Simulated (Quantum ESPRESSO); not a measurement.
## HgS under changes of volume

One of the cells (25.047 Å³/atom); the others are scaled copies at fixed shape and fractional positions:

```xyz
2
Lattice="0.0000 2.9259 2.9259 2.9259 0.0000 2.9259 2.9259 2.9259 0.0000" Properties=species:S:1:pos:R:3 pbc="T T T"
Hg    0.0000    0.0000    0.0000
S     4.3888    4.3888    4.3888
```

Measurements of this composition are mostly on another form, of space group No. 152.

| Property | Result |
| --- | --- |
| Program | Quantum ESPRESSO 7.5 |
| Functional | PBE |
| Potentials or basis | PseudoDojo 0.4 SR PBE stringent |
| Cutoff | 1225 eV |
| Density cutoff | 4898 eV |
| k mesh | 8 × 8 × 8 |
| Occupations | fermi-dirac, width 0.05 eV |
| Spin | no spin polarisation |

```csv
volume (Å³/atom),energy over the lowest point (meV/atom),pressure (GPa)
23.544,82.64,9.2
24.045,56.92,7.3
24.546,36.70,5.7
25.047,21.38,4.2
25.548,?,?
26.049,3.47,1.7
26.550,0.00,0.6
```

**Question.** What does the run at 25.548 Å³/atom give?

**Answer.** Energy over the lowest point 10.46 meV/atom; pressure 2.8 GPa.

Worked out: A Birch-Murnaghan fit of order 3 (a polynomial in V^(-2/3)) to the other rows has its minimum at 26.85 Å³/atom, just outside them, with B0 = V·E''(V) = 51 GPa and B' = 4.9. It gives 10.46 meV/atom at 25.548 Å³/atom, against the run's 10.46, and -dE/dV = 2.8 GPa, against 2.8.

Energies are extrapolated to zero smearing.

Cost: 7 timed runs behind this (PBE single point; inputs of 2 atoms) took 41 to 55 s of wall time each (median 42 s), on one thread of Arm Neoverse V1. Launch command: `OMP_NUM_THREADS=1 pw.x -in pw.in > pw.out`. The hosts were shared, so the times are rough.
